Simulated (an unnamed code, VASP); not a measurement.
**Bi2Te2Se in VASP and in the unnamed code**

The input run.py:

```python
from ase.calculators.vasp import Vasp
from ase.dft.bandgap import bandgap
from ase.io import read

atoms = read('POSCAR')
calc = Vasp(
    directory='calc',
    xc='pbesol',
    pp='PBE',
    setups='materialsproject',
    prec='Accurate',
    encut=520,
    ediff=1e-06,
    ismear=0,
    sigma=0.1,
    lreal=False,
    lasph=True,
    nelm=80,
    algo='Normal',
    isif=2,
    lwave=False,
    lcharg=False,
    kpts=[7, 7, 7],
    gamma=True,
)
atoms.calc = calc

print('energy (eV):', atoms.get_potential_energy())
print('free energy (eV):', atoms.get_potential_energy(force_consistent=True))
print('forces (eV/A):')
print(atoms.get_forces())
print('stress (eV/A^3, Voigt):', atoms.get_stress())
print('Fermi level (eV):', calc.get_fermi_level())
gap, top, bottom = bandgap(calc)
print('band gap (eV):', gap, 'from (spin, k, band)', top, 'to', bottom)
```

POSCAR

```
Bi2Te2Se
1.0
    2.1609687617      1.2476358963     10.5855712543
   -2.1609687617      1.2476358963     10.5855712543
    0.0000000000     -2.4952717926     10.5855712543
Bi Te Se
2 2 1
Direct
    0.3917212400      0.3917212400      0.3917212400
    0.6082787600      0.6082787600      0.6082787600
    0.7804048700      0.7804048700      0.7804048700
    0.2195951300      0.2195951300      0.2195951300
    0.0000000000      0.0000000000      0.0000000000
```

input.yaml

```yaml
crystal:
  lattice:
    - [2.1609687617, 1.2476358963, 10.5855712543]
    - [-2.1609687617, 1.2476358963, 10.5855712543]
    - [0.0, -2.4952717926, 10.5855712543]
  atoms:
    - { symbol: Bi, position: [0.39172124, 0.39172124, 0.39172124] }
    - { symbol: Bi, position: [0.60827876, 0.60827876, 0.60827876] }
    - { symbol: Te, position: [0.78040487, 0.78040487, 0.78040487] }
    - { symbol: Te, position: [0.21959513, 0.21959513, 0.21959513] }
    - { symbol: Se, position: [0.0, 0.0, 0.0] }
hamiltonian:
  xc: pbesol
  pseudopotentials: { kind: paw }
kpoints:
  mp_grid: { grid: [7, 7, 7] }
scf:
  occupations: { method: gaussian, width: 0.1 }
output:
  forces: true
  stress: true
  eigenvalues: true
```

The cell is a database's computed one.

Alike in both runs: task single point; functional PBEsol; k mesh 7 × 7 × 7; occupations gaussian, width 0.1 eV; no spin polarisation.

|  | VASP | unnamed code |
| --- | --- | --- |
| version | VASP 6.6.1 | unnamed code |
| potentials or method | VASP PAW PBE potentials, release 64 (Bi_d, Te, Se) | unnamed-code PAW |
| plane-wave cutoff (eV) | 520 | 420 |
| valence electrons in the cell | 48 | 78 |

|  | VASP | unnamed code | unnamed code less VASP |
| --- | --- | --- | --- |
| gap on the k mesh at the Fermi level (eV) | 0.40 | 0.41 | +0.011 |
| least direct gap on the mesh (eV) | 0.40 | 0.41 | +0.011 |
| pressure (GPa) | -1.4 | -1.5 | -0.02 |
| rms of the force components (eV/Å) | 0.023 | 0.021 | -0.0022 |

Atom by atom the forces differ by 0.009 eV/Å (rms over components). The two sets of potentials don't hold the same shells in valence.

Caveats: spin-orbit coupling is left out, which as a rule narrows the gap of such compounds by several tenths of an eV; the PAW data sets were made with another functional, which shifts forces and pressure a little (VASP); an odd mesh through Γ misses points on the zone boundary, where band edges often lie (VASP); odd divisions of the mesh miss points on the zone boundary, where band edges often lie, so the gap on the mesh can be too wide (unnamed code); the PAW data sets come from PBE, with cores solved anew for the run's functional, which leaves a small shift of forces and pressure (unnamed code).

Time and hardware:

- unnamed code: 27 s of wall time on 2 threads of an Intel Xeon at 2.5 GHz (Skylake/Cascade Lake), started by `dft run input.yaml --threads 2 --pin off --max-ram 5632MiB --backend cpu --events-out ev --progress --plain --runs-dir out`.

Each run was timed once on a shared host, so it is rough. A run may also have computed things that aren't shown. The unnamed code was a development build. These times show the scale of the cost.
